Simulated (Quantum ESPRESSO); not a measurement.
**GaP (F-43m): modes at Γ and the response to a field**

Aim: the zone-centre modes of GaP (F-43m).

Main program and level: Quantum ESPRESSO 7.5; DFT LDA, scalar-relativistic, plane waves, PseudoDojo norm-conserving pseudopotentials.

**What experiment says.**

For GaP, zinc blende (literature value (Ref. 21), 300 K), “Temperature dependence of the optical phonon reflection band in GaP” (2021, arxiv:2105.06662) quotes earlier work: Raman mode (TO at Gamma) 367.3 cm⁻¹; infrared mode (TO at Gamma) 366.3 ± 0.3 cm⁻¹.

### Step 1. The starting structure

The structure is cubic, space group F-43m (No. 216). The conventional cell has a = 5.451 Å, b = 5.451 Å, c = 5.451 Å, α = 90.00°, β = 90.00°, γ = 90.00°. Nearest to Ga lie 4 P at 2.36 Å. P has 4 Ga at 2.36 Å nearest. Farther neighbours are not listed.

Coordinates:

```
CELL_PARAMETERS angstrom
-2.72525 0.00000 2.72525
0.00000 2.72525 2.72525
-2.72525 2.72525 0.00000
ATOMIC_POSITIONS crystal
Ga 0.00000 0.00000 0.00000
P 0.25000 0.25000 0.25000
```

### Step 2. A probe with smearing

A cheap run with smearing and empty bands tells whether the crystal has a gap, which decides between fixed occupations and smearing later on.

Input file probe.in:

```
 &control
    calculation='scf',
    prefix='x',
    outdir='./tmp',
    pseudo_dir='./pseudo',
    tprnfor=.true.,
    tstress=.true.,
    verbosity='high',
 /
 &system
    ibrav=2,
    celldm(1)=10.29995224,
    nat=2,
    ntyp=2,
    ecutwfc=88.0,
    occupations='smearing',
    smearing='gaussian',
    degauss=0.01,
 /
 &electrons
    conv_thr=1.0d-07,
    mixing_beta=0.7,
    electron_maxstep=100,
 /
ATOMIC_SPECIES
 Ga     69.7230  Ga.upf
 P      30.9738  P.upf
ATOMIC_POSITIONS crystal
 Ga     0.000000000   0.000000000   0.000000000
 P      0.250000000   0.250000000   0.250000000
K_POINTS automatic
 6 6 6 0 0 0
```

Launch:

```
> OMP_NUM_THREADS=1 mpirun -n 4 pw.x -nk 4 -in probe.in > probe.out
```

The log of the run:

```text
[banners, grids, parts of the stress and lines that vanish by symmetry left out]
Program PWSCF v.7.5
     bravais-lattice index     =            2
     lattice parameter (alat)  =      10.3000  a.u.
[...]
kinetic-energy cutoff     =      88.0000  Ry
     charge density cutoff     =     352.0000  Ry
     scf convergence threshold =      1.0E-07
[...]
Exchange-correlation= SLA  PW   NOGX NOGC
                           (   1   4   0   0   0   0   0)
[...]
24 Sym. Ops. (no inversion) found
[...]
(     0          1          0      )
                  (     0          0          1      )
[...]
(  0.0000000  1.0000000  0.0000000 )
                  (  0.0000000  0.0000000  1.0000000 )
[...]
(     1          0         -1      )
                  (     0          0         -1      )
[...]
(  0.0000000  1.0000000  0.0000000 )
[...]
(    -1          0          1      )
                  (    -1          0          0      )
[...]
(  0.0000000  0.0000000  1.0000000 )
                  (  0.0000000 -1.0000000  0.0000000 )
[...]
number of k points=    16  Gaussian smearing, width (Ry)=  0.0100
[...]
End of self-consistent calculation
[...]
the Fermi energy is     8.2342 ev
!    total energy              =    -166.69661172 Ry
[...]
convergence has been achieved in   6 iterations
[...]
atom    1 type  1   force =     0.00000000    0.00000000    0.00000000
     atom    2 type  2   force =     0.00000000    0.00000000    0.00000000
[...]
Total force =     0.000000     Total SCF correction =     0.000000
[...]
total   stress  (Ry/bohr**3)                   (kbar)     P=      -28.89
[...]
XML data file, charge density, pseudopotentials, collected wavefunctions

   JOB DONE.
```

It took 7.3 s on 4 MPI ranks of Arm Neoverse N1, shared host.

Read from the output:

```yaml
volume_per_atom: 20.24 Å³
pressure: -2.889 GPa
gap_on_the_k_mesh: 1.498 eV
```

A gap of 1.5 eV opens on this mesh, so the crystal is taken as an insulator; the start stands at -2.9 GPa.

### Step 3. Relaxing the cell and atoms

The relaxation runs at a cutoff a fifth above that of the response, since stress converges more slowly with the basis than frequencies do. Forces and stress are brought to rest with tight thresholds.

Input file relax.in:

```
 &control
    calculation='vc-relax',
    prefix='x',
    outdir='./tmp',
    pseudo_dir='./pseudo',
    tprnfor=.true.,
    tstress=.true.,
    forc_conv_thr=2.0d-05,
    etot_conv_thr=1.0d-07,
    nstep=40,
 /
 &system
    ibrav=2,
    celldm(1)=10.29995224,
    nat=2,
    ntyp=2,
    ecutwfc=106,
    occupations='fixed',
    nbnd=11,
 /
 &electrons
    conv_thr=1.0d-11,
    mixing_beta=0.7,
    electron_maxstep=100,
 /
 &ions
 /
 &cell
    press_conv_thr=0.2,
 /
ATOMIC_SPECIES
 Ga     69.7230  Ga.upf
 P      30.9738  P.upf
ATOMIC_POSITIONS crystal
 Ga     0.000000000   0.000000000   0.000000000
 P      0.250000000   0.250000000   0.250000000
K_POINTS automatic
 8 8 8 0 0 0
```

Launch:

```
> OMP_NUM_THREADS=1 mpirun -n 4 pw.x -nk 4 -in relax.in > relax.out
```

The log of the run:

```text
[banners, grids, parts of the stress and lines that vanish by symmetry left out]
[banner, memory and clock lines left out]
Program PWSCF v.7.5

[...]
kinetic-energy cutoff     =     106.0000  Ry
     charge density cutoff     =     424.0000  Ry
     scf convergence threshold =      1.0E-11
[...]
energy convergence thresh.=      1.0E-07
     force convergence thresh. =      2.0E-05
     press convergence thresh. =      2.0E-01
     Exchange-correlation= SLA  PW   NOGX NOGC
                           (   1   4   0   0   0   0   0)
[...]
24 Sym. Ops. (no inversion) found
[...]
number of k points=    29
[...]
End of self-consistent calculation
[...]
highest occupied, lowest unoccupied level (ev):     7.3597    8.8594
!    total energy              =    -166.69776869 Ry
[...]
convergence has been achieved in  10 iterations
[...]
atom    1 type  1   force =     0.00000000    0.00000000    0.00000000
     atom    2 type  2   force =     0.00000000    0.00000000    0.00000000
     Total force =     0.000000     Total SCF correction =     0.000000
[...]
total   stress  (Ry/bohr**3)                   (kbar)     P=      -29.15
[...]
number of bfgs steps    =   0
[...]
CELL_PARAMETERS (alat= 10.29995224)
[...]
ATOMIC_POSITIONS (crystal)
Ga               0.0000000000        0.0000000000        0.0000000000
P                0.2500000000        0.2500000000        0.2500000000
[...]
New effective cutoffs (rho, wfc):  428.08  107.04
[...]
End of self-consistent calculation
[...]
highest occupied, lowest unoccupied level (ev):     7.5563    9.0339
!    total energy              =    -166.69840898 Ry
[...]
convergence has been achieved in   7 iterations
[...]
atom    1 type  1   force =     0.00000000    0.00000000   -0.00000000
     atom    2 type  2   force =    -0.00000000   -0.00000000    0.00000000
     Total force =     0.000000     Total SCF correction =     0.000000
[...]
total   stress  (Ry/bohr**3)                   (kbar)     P=      -17.31
[...]
number of bfgs steps    =   1
[...]
CELL_PARAMETERS (alat= 10.29995224)
[...]
ATOMIC_POSITIONS (crystal)
Ga              -0.0000000000        0.0000000000        0.0000000000
P                0.2500000000        0.2500000000        0.2500000000
[...]
New effective cutoffs (rho, wfc):  434.23  108.58
[...]
End of self-consistent calculation
[...]
highest occupied, lowest unoccupied level (ev):     7.8439    9.2789
!    total energy              =    -166.69872862 Ry
[...]
convergence has been achieved in   9 iterations
[...]
atom    1 type  1   force =    -0.00000000   -0.00000000    0.00000000
     atom    2 type  2   force =     0.00000000    0.00000000    0.00000000
     Total force =     0.000000     Total SCF correction =     0.000000
[...]
total   stress  (Ry/bohr**3)                   (kbar)     P=        1.16
[...]
number of bfgs steps    =   2
[...]
CELL_PARAMETERS (alat= 10.29995224)
[...]
ATOMIC_POSITIONS (crystal)
[...]
New effective cutoffs (rho, wfc):  433.84  108.48
[...]
End of self-consistent calculation
[...]
highest occupied, lowest unoccupied level (ev):     7.8259    9.2636
!    total energy              =    -166.69872995 Ry
[...]
convergence has been achieved in   7 iterations
[...]
atom    1 type  1   force =    -0.00000000    0.00000000   -0.00000000
     atom    2 type  2   force =    -0.00000000    0.00000000   -0.00000000
     Total force =     0.000000     Total SCF correction =     0.000000
[...]
total   stress  (Ry/bohr**3)                   (kbar)     P=       -0.04
[...]
number of bfgs steps    =   3
[...]
small trust_radius: resetting bfgs history
[...]
CELL_PARAMETERS (alat= 10.29995224)
[...]
ATOMIC_POSITIONS (crystal)
[...]
New effective cutoffs (rho, wfc):  433.85  108.49
[...]
End of self-consistent calculation
[...]
highest occupied, lowest unoccupied level (ev):     7.8262    9.2638
!    total energy              =    -166.69872995 Ry
[...]
convergence has been achieved in   4 iterations
[...]
atom    1 type  1   force =    -0.00000000   -0.00000000   -0.00000000
     atom    2 type  2   force =     0.00000000    0.00000000    0.00000000
     Total force =     0.000000     Total SCF correction =     0.000000
[...]
total   stress  (Ry/bohr**3)                   (kbar)     P=       -0.02
[...]
bfgs converged in   5 scf cycles and   4 bfgs steps
[...]
End of BFGS Geometry Optimization
     Final enthalpy           =    -166.6987299484 Ry
     File ./tmp/x.bfgs deleted, as requested
[...]
CELL_PARAMETERS (alat= 10.29995224)
[...]
ATOMIC_POSITIONS (crystal)
Ga              -0.0000000000        0.0000000000        0.0000000000
P                0.2500000000        0.2500000000        0.2500000000
[...]
Final scf calculation at the relaxed structure.
[...]
kinetic-energy cutoff     =     106.0000  Ry
     charge density cutoff     =     424.0000  Ry
     scf convergence threshold =      1.0E-13
[...]
press convergence thresh. =      2.0E-01
     Exchange-correlation= SLA  PW   NOGX NOGC
                           (   1   4   0   0   0   0   0)
[...]
24 Sym. Ops. (no inversion) found
[...]
number of k points=    29
[...]
End of self-consistent calculation
[...]
highest occupied, lowest unoccupied level (ev):     7.8262    9.2638
!    total energy              =    -166.69872460 Ry
[...]
convergence has been achieved in  12 iterations
[...]
atom    1 type  1   force =     0.00000000   -0.00000000    0.00000000
     atom    2 type  2   force =    -0.00000000   -0.00000000    0.00000000
     Total force =     0.000000     Total SCF correction =     0.000000
[...]
total   stress  (Ry/bohr**3)                   (kbar)     P=       -0.00
[...]
XML data file, charge density, pseudopotentials, collected wavefunctions
```

Run time: 82 s. Hardware: 4 MPI ranks.

Relaxation path:

```csv
step,energy less that of the first step (eV),largest force (eV/Å),pressure (GPa),volume (Å³)
1,0.0000,0.0000,-2.92,40.48
2,-0.0087,0.0000,-1.73,39.88
3,-0.0131,0.0000,0.12,39.04
4,-0.0131,0.0000,0.00,39.09
5,-0.0131,0.0000,0.00,39.09
6,-0.0130,0.0000,0.00,39.09
```

```
conventional cell, symmetrised  before  after  change
                         a (Å)   5.451  5.387  -1.2 %
                         b (Å)   5.451  5.387  -1.2 %
                         c (Å)   5.451  5.387  -1.2 %
              volume (Å³/atom)   20.24  19.54  -3.4 %
```

Final coordinates:

```
Ga P
1.0
    -2.69366    0.00000    2.69366
     0.00000    2.69366    2.69366
    -2.69366    2.69366    0.00000
Ga P
1 1
Direct
  0.00000 0.00000 0.00000
  0.25000 0.25000 0.25000
```

The last row of the table of steps is pw.x's closing run on a basis chosen anew for the final cell, so its energy can jump.

Numbers from this step:

| Quantity | Value |
| --- | --- |
| volume per atom | 19.54 Å³ |
| pressure | 0 GPa |
| gap on the k-mesh | 1.438 eV |

The volume changes by -3.4 % from the cell with which this run began.

### Step 4. Self-consistent run for the response

The response is built on this ground state, so it is converged far tighter than an energy would need. With a gap, occupations are fixed, which also allows the response to an electric field.

Input file scf.in:

```
 &control
    calculation='scf',
    prefix='x',
    outdir='./tmp',
    pseudo_dir='./pseudo',
    tprnfor=.true.,
    tstress=.true.,
 /
 &system
    ibrav=2,
    celldm(1)=10.18056104,
    nat=2,
    ntyp=2,
    ecutwfc=88.0,
    occupations='fixed',
    nbnd=11,
 /
 &electrons
    conv_thr=1.0d-12,
    mixing_beta=0.7,
    electron_maxstep=100,
 /
ATOMIC_SPECIES
 Ga     69.7230  Ga.upf
 P      30.9738  P.upf
ATOMIC_POSITIONS crystal
 Ga     0.000000000   0.000000000   0.000000000
 P      0.250000000   0.250000000   0.250000000
K_POINTS automatic
 8 8 8 0 0 0
```

Launch:

```
> OMP_NUM_THREADS=1 mpirun -n 4 pw.x -nk 4 -in scf.in > scf.out
```

The log of the run:

```text
[banners, grids, parts of the stress and lines that vanish by symmetry left out]
[banner, memory and clock lines left out]
Program PWSCF v.7.5

[...]
kinetic-energy cutoff     =      88.0000  Ry
     charge density cutoff     =     352.0000  Ry
     scf convergence threshold =      1.0E-12
[...]
Exchange-correlation= SLA  PW   NOGX NOGC
                           (   1   4   0   0   0   0   0)
[...]
24 Sym. Ops. (no inversion) found
[...]
number of k points=    29
[...]
End of self-consistent calculation
[...]
highest occupied, lowest unoccupied level (ev):     7.8262    9.2638
!    total energy              =    -166.69869906 Ry
[...]
convergence has been achieved in  11 iterations
[...]
atom    1 type  1   force =     0.00000000    0.00000000    0.00000000
     atom    2 type  2   force =     0.00000000    0.00000000    0.00000000
     Total force =     0.000000     Total SCF correction =     0.000000
[...]
total   stress  (Ry/bohr**3)                   (kbar)     P=        0.01
[...]
XML data file, charge density, pseudopotentials, collected wavefunctions
```

It took 21 s on 4 MPI ranks; 83 s of CPU time.

Read from the output:

```yaml
pressure: 0.001 GPa
```

The cell stands at 0.001 GPa, close enough for phonons.

(Continued in part 2 of 4.)

[Host names and launcher messages were left out of these logs when they were recorded.]

[Logs are printed without paths, hosts, clocks, repeated set-up lines and the standing remarks that a program may print on its own settings, such as how far it seeks lower states.]

[Hosts, paths, dates, database ids (printed as entryN), source tags and the programs' standing remarks are cut or masked in the printed files.]
